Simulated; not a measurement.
Run this with the program through its Python package and show what comes out.

Input file `hf2cn.cif`:
```cif
data_Hf2CN
_cell_length_a 5.603213
_cell_length_b 5.603213
_cell_length_c 5.603213
_cell_angle_alpha 33.56092
_cell_angle_beta 33.56092
_cell_angle_gamma 33.56092
_symmetry_space_group_name_H-M 'P 1'
_symmetry_Int_Tables_number 1
loop_
_symmetry_equiv_pos_as_xyz
'x, y, z'
loop_
_atom_site_label
_atom_site_type_symbol
_atom_site_fract_x
_atom_site_fract_y
_atom_site_fract_z
Hf1 Hf    0.748645    0.748645    0.748645
Hf2 Hf    0.251355    0.251355    0.251355
C3 C    0.000000    0.000000    0.000000
N4 N    0.500000    0.500000    0.500000
```

Script `edit_hf2cn.py`:
```python
"""Keys set on an Input object, for Hf2CN."""

import warnings

import dft as az
from ase.io import read

KGRID = (8, 8, 8)
FILLING = "fermi_dirac"


def main() -> None:
    warnings.simplefilter("ignore", az.DeckWarning)

    atoms = read("hf2cn.cif")
    structure = az.Crystal.from_ase(atoms)

    model = (
        structure.calculation()
        .functional(az.Functional.PBESOL)
        .kpoints(*KGRID)
        .occupations(FILLING)
        .band_table()
    )
    typed = model.input()
    rows = []
    for value in [2, 6, 12]:
        edited = typed.set(az.key.scf.n_extra_bands, value)
        summary = az.Session.from_dict(edited).plan().execute().report
        rows.append((value, summary["free_energy_ev"], summary["n_iterations"], len(summary["eigenvalues_ev"][0]) if "eigenvalues_ev" in summary else 0))
    for row in rows:
        print("; ".join(f"{name} = {round(v, 4) if isinstance(v, float) else v}" for name, v in zip(["extra bands", "F eV", "iterations", "bands listed"], row)))


if __name__ == "__main__":
    main()
```

Output of `python edit_hf2cn.py`:
```text
extra bands = 2; F eV = -31827.2069; iterations = 8; bands listed = 33
extra bands = 6; F eV = -31827.2069; iterations = 8; bands listed = 37
extra bands = 12; F eV = -31827.2069; iterations = 8; bands listed = 43
```

Caveats:
- Total energies depend on the potentials; only differences at equal settings carry meaning. A total without «per atom» is that of the whole cell that was run.
- The run is spin-unpolarised.
- The mesh is modest for a metal, so energies can be off by several to tens of meV an atom and pressures by half a GPa or more; differences at equal mesh fare better.
- Spin-orbit coupling, which matters for elements this heavy, is left out.
- This cell is a computed structure, which may not be the phase found in nature.
- Finished in 14 s on 1 thread of Arm Neoverse V2 (shared host), peak memory 0.52 GiB.
